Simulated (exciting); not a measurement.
# ThP (Fm-3m) in exciting: equation of state

How stiff is ThP in PBEsol, and what volume does it want? The cell is scaled to several volumes.

Everything below comes from runs of exciting sodium. Logs are shortened: lines on timing, memory, paths and dates and some standing lists are left out, and cuts for length are marked.

### 1 The structure

Symmetry: Fm-3m, No. 225, cubic system. The conventional cell has a = 5.824 Å, b = 5.824 Å, c = 5.824 Å, α = 90.00°, β = 90.00°, γ = 90.00°. Th (site symmetry m-3m) is surrounded by 6 P at 2.91 Å. Around P (site symmetry m-3m) lie 6 Th at 2.91 Å.

### 2 Equation of state, PBEsol, 24.20 Å³/atom (volume scaled by 0.98)

Input file input.xml:

```xml
<input>
  <title>ThP</title>
  <structure speciespath="./" tshift="false">
    <crystal scale="1">
      <basevect>0.000000000000 5.465949265019 5.465949265019</basevect>
      <basevect>5.465949265019 0.000000000000 5.465949265019</basevect>
      <basevect>5.465949265019 5.465949265019 0.000000000000</basevect>
    </crystal>
    <species speciesfile="Th.xml" rmt="2.3">
      <atom coord="0.500000000000 0.500000000000 0.500000000000"/>
    </species>
    <species speciesfile="P.xml" rmt="2">
      <atom coord="0.000000000000 0.000000000000 0.000000000000"/>
    </species>
  </structure>
  <groundstate do="fromscratch" ngridk="8 8 8" rgkmax="8.3" gmaxvr="14" lmaxapw="10" lmaxmat="10" lmaxvr="8" xctype="GGA_PBE_SOL" stype="Fermi Dirac" swidth="0.00183747" nempty="16" ValenceRelativity="iora*" epsengy="1e-05" epspot="1e-05" maxscl="60" outputlevel="normal"/>
</input>
```

Potentials or basis: all-electron LAPW+lo, shipped species files, valence relativity iora*.

Started as:

```sh
> OMP_NUM_THREADS=1 exciting_smp
```

INFO.OUT:

```text
================================================================================
EXCITING SODIUM started
[... 10 lines left out ...]

 Lattice vectors (cartesian) :
      0.0000000000      5.4659492650      5.4659492650
      5.4659492650      0.0000000000      5.4659492650
      5.4659492650      5.4659492650      0.0000000000

 Reciprocal lattice vectors (cartesian) :
     -0.5747570095      0.5747570095      0.5747570095
      0.5747570095     -0.5747570095      0.5747570095
      0.5747570095      0.5747570095     -0.5747570095

 Unit cell volume                           :     326.6079745748
 Brillouin zone volume                      :       0.7594738425

 Species :    1 (Th)
     parameters loaded from                 :    Th.xml
     name                                   :    thorium
     nuclear charge                         :     -90.00000000
     electronic charge                      :      90.00000000
     atomic mass                            :  422979.58060000
     muffin-tin radius                      :       2.30000000
     # of radial points in muffin-tin       :     500

     atomic positions (lattice) :
       1 :   0.50000000  0.50000000  0.50000000

 Species :    2 (P)
     parameters loaded from                 :    P.xml
     name                                   :    phosphorus
     nuclear charge                         :     -15.00000000
     electronic charge                      :      15.00000000
     atomic mass                            :   56461.71408000
     muffin-tin radius                      :       2.00000000
     # of radial points in muffin-tin       :     300

     atomic positions (lattice) :
       1 :   0.00000000  0.00000000  0.00000000

 Total number of atoms per unit cell        :       2

 Spin treatment                             :    spin-unpolarised

 Number of Bravais lattice symmetries       :      48
 Number of crystal symmetries               :      48

 k-point grid                               :       8    8    8
 Total number of k-points                   :      29
 k-point set is reduced with crystal symmetries

 R^MT_min * |G+k|_max (rgkmax)              :       8.30000000
 Species with R^MT_min                      :       2 (P)
 Maximum |G+k| for APW functions            :       4.15000000
 Maximum |G| for potential and density      :      14.00000000

 G-vector grid sizes                        :      36    36    36
 Total number of G-vectors                  :   15089

 Maximum angular momentum used for
     APW functions                          :      10
     computing H and O matrix elements      :      10
     potential and density                  :       8
     inner part of muffin-tin               :       2

 Total nuclear charge                       :    -105.00000000
 Total electronic charge                    :     105.00000000
 Total core charge                          :      78.00000000
 Total valence charge                       :      27.00000000

 Number of empty states                     :      16
 Total number of valence states             :      30

 Maximum Hamiltonian size                   :     433
 Maximum number of plane-waves              :     411
 Total number of local-orbitals             :      22

 Exchange-correlation type                  :      22
     PBEsol, Phys. Rev. Lett. 100, 136406 (2008)
     Generalised gradient approximation (GGA)

[... 20 lines left out ...]
+ SCF iteration number :    1                                                  +
++++++++++++++++++++++++++++++++++++++++++++++++++++++++++++++++++++++++++++++++
 Total energy                               :    -26866.11280900
 _______________________________________________________________
 Fermi energy                               :         0.42304876
 Kinetic energy                             :     32517.23676188
 Coulomb energy                             :    -58907.51904873
 Exchange energy                            :      -468.85862201
 Correlation energy                         :        -6.97190014

 DOS at Fermi energy (states/Ha/cell)       :        38.79427120

 Electron charges :
     core                                   :        78.00000000
     core leakage                           :         0.00132048
     valence                                :        27.00000000
     interstitial                           :         6.68760223
     charge in muffin-tin spheres :
                  atom     1    Th          :        85.25234537
                  atom     2     P          :        13.06005241
     total charge in muffin-tins            :        98.31239777
     total charge                           :       105.00000000

++++++++++++++++++++++++++++++++++++++++++++++++++++++++++++++++++++++++++++++++
+ SCF iteration number :    2                                                  +
++++++++++++++++++++++++++++++++++++++++++++++++++++++++++++++++++++++++++++++++
 Total energy                               :    -26871.42346036
 _______________________________________________________________
 Fermi energy                               :         0.42402002
 Kinetic energy                             :     32513.28223991
 Coulomb energy                             :    -58908.84706896
 Exchange energy                            :      -468.88390784
 Correlation energy                         :        -6.97472348

 DOS at Fermi energy (states/Ha/cell)       :        43.33547496

 Electron charges :
     core                                   :        78.00000000
     core leakage                           :         0.00133457
     valence                                :        27.00000000
     interstitial                           :         6.73518948
     charge in muffin-tin spheres :
                  atom     1    Th          :        85.34965197
                  atom     2     P          :        12.91515855
     total charge in muffin-tins            :        98.26481052
     total charge                           :       105.00000000

 RMS change in effective potential (target) :  0.720898E-01  ( 0.100000E-04)
 Absolute change in total energy   (target) :   5.31065      ( 0.100000E-04)
 Charge distance                   (target) :  0.348244E-02  ( 0.100000E-04)

++++++++++++++++++++++++++++++++++++++++++++++++++++++++++++++++++++++++++++++++
+ SCF iteration number :    3                                                  +
++++++++++++++++++++++++++++++++++++++++++++++++++++++++++++++++++++++++++++++++
 Total energy                               :    -26872.55564900
 _______________________________________________________________
 Fermi energy                               :         0.42606534
 Kinetic energy                             :     32512.38143921
 Coulomb energy                             :    -58909.07664606
 Exchange energy                            :      -468.88471176
 Correlation energy                         :        -6.97573039

 DOS at Fermi energy (states/Ha/cell)       :        45.15009551

 Electron charges :
     core                                   :        78.00000000
     core leakage                           :         0.00133641
     valence                                :        27.00000000
     interstitial                           :         6.75652656
     charge in muffin-tin spheres :
                  atom     1    Th          :        85.38283871
                  atom     2     P          :        12.86063473
     total charge in muffin-tins            :        98.24347344
     total charge                           :       105.00000000
[... 240 lines left out ...]
 DOS at Fermi energy (states/Ha/cell)       :        45.87449823

 Electron charges :
     core                                   :        78.00000000
     core leakage                           :         0.00132392
     valence                                :        27.00000000
     interstitial                           :         6.77369520
     charge in muffin-tin spheres :
                  atom     1    Th          :        85.38815982
                  atom     2     P          :        12.83814497
     total charge in muffin-tins            :        98.22630480
     total charge                           :       105.00000000

 RMS change in effective potential (target) :  0.131253E-07  ( 0.100000E-04)
 Absolute change in total energy   (target) :  0.781389E-05  ( 0.100000E-04)
 Charge distance                   (target) :  0.594923E-08  ( 0.100000E-04)

++++++++++++++++++++++++++++++++++++++++++++++++++++++++++++++++++++++++++++++++
+ SCF iteration number :   13                                                  +
++++++++++++++++++++++++++++++++++++++++++++++++++++++++++++++++++++++++++++++++
 Total energy                               :    -26871.60345377
 _______________________________________________________________
 Fermi energy                               :         0.43395161
 Kinetic energy                             :     32513.33217188
 Coulomb energy                             :    -58909.08100870
 Exchange energy                            :      -468.87851816
 Correlation energy                         :        -6.97609879

 DOS at Fermi energy (states/Ha/cell)       :        45.87449926

 Electron charges :
     core                                   :        78.00000000
     core leakage                           :         0.00132392
     valence                                :        27.00000000
     interstitial                           :         6.77369520
     charge in muffin-tin spheres :
                  atom     1    Th          :        85.38815985
                  atom     2     P          :        12.83814495
     total charge in muffin-tins            :        98.22630480
     total charge                           :       105.00000000

 RMS change in effective potential (target) :  0.109453E-08  ( 0.100000E-04)
 Absolute change in total energy   (target) :  0.346742E-05  ( 0.100000E-04)
 Charge distance                   (target) :  0.745817E-09  ( 0.100000E-04)

++++++++++++++++++++++++++++++++++++++++++++++++++++++++++++++++++++++++++++++++
| Convergency criteria checked for the last 2 iterations                       +
| Convergence targets achieved. Performing final SCF iteration                 +
++++++++++++++++++++++++++++++++++++++++++++++++++++++++++++++++++++++++++++++++
 Total energy                               :    -26871.60345385
 _______________________________________________________________
 Fermi energy                               :         0.43395161
 Kinetic energy                             :     32513.33217178
 Coulomb energy                             :    -58909.08100868
 Exchange energy                            :      -468.87851817
 Correlation energy                         :        -6.97609879

 DOS at Fermi energy (states/Ha/cell)       :        45.87449940

 Electron charges :
     core                                   :        78.00000000
     core leakage                           :         0.00132392
     valence                                :        27.00000000
     interstitial                           :         6.77369520
     charge in muffin-tin spheres :
                  atom     1    Th          :        85.38815986
                  atom     2     P          :        12.83814495
     total charge in muffin-tins            :        98.22630480
     total charge                           :       105.00000000

++++++++++++++++++++++++++++++++++++++++++++++++++++++++++++++++++++++++++++++++
[... 12 lines left out ...]
| EXCITING SODIUM stopped                                                      =
================================================================================
```

It took 1.8 min on 1 thread of Arm Neoverse V1, shared host; peak memory 0.14 GiB.

What came out:

```
Free energy                                       : -731213.5941 eV
Band gap on the k mesh                            : none (metal or under the smearing width)
All electrons inside the program's atomic spheres : Th 85.39; P 12.84 (radii Th 2.3, P 2.0 bohr)
```

Caveat: the log's total energy holds no entropy term; the free energy is that total less TS from the occupations; spin-orbit coupling is left out, which moves the levels of the heavy elements.

(Part 1 of 2 ends here.)
